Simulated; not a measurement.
Relativity in YTe

```
Y Te
1.0
     0.00000    3.04750    3.04750
     3.04750    0.00000    3.04750
     3.04750    3.04750    0.00000
Y Te
1 1
Direct
  0.00000 0.00000 0.00000
  0.50000 0.50000 0.50000
```

Atoms are numbered in the order listed.

The cell is COD entry 9008769, as deposited and not checked against the literature; nothing was relaxed.

Spin polarisation is left out, and whether a magnetic state lies lower isn't shown here.

One fixed cell is solved with PBE by PAW with the default files under different relativistic treatments. Pressure is positive in compression.

The runs use a Γ-centred 12×12×12 k mesh, Fermi–Dirac smearing of 0.05 eV, cutoff 420 eV, no spin polarisation.

| setting | P (GPa) | lowest level at Γ above −25 eV, from the valence-band top or, without a gap, the Fermi level (eV) |
| --- | --- | --- |
| scalar-relativistic | 2.41 | -23.80 |
| with spin–orbit coupling | 2.40 | -24.78 |

Timing: two timed runs behind this (inputs of 2 atoms) took 20 s of wall time each, on one thread (processor not recorded). Launch command: `dft run input.yaml --threads 1 --pin off --max-ram 2048MiB --backend cpu --events-out ev --progress --plain --runs-dir out`. The program was a development build.
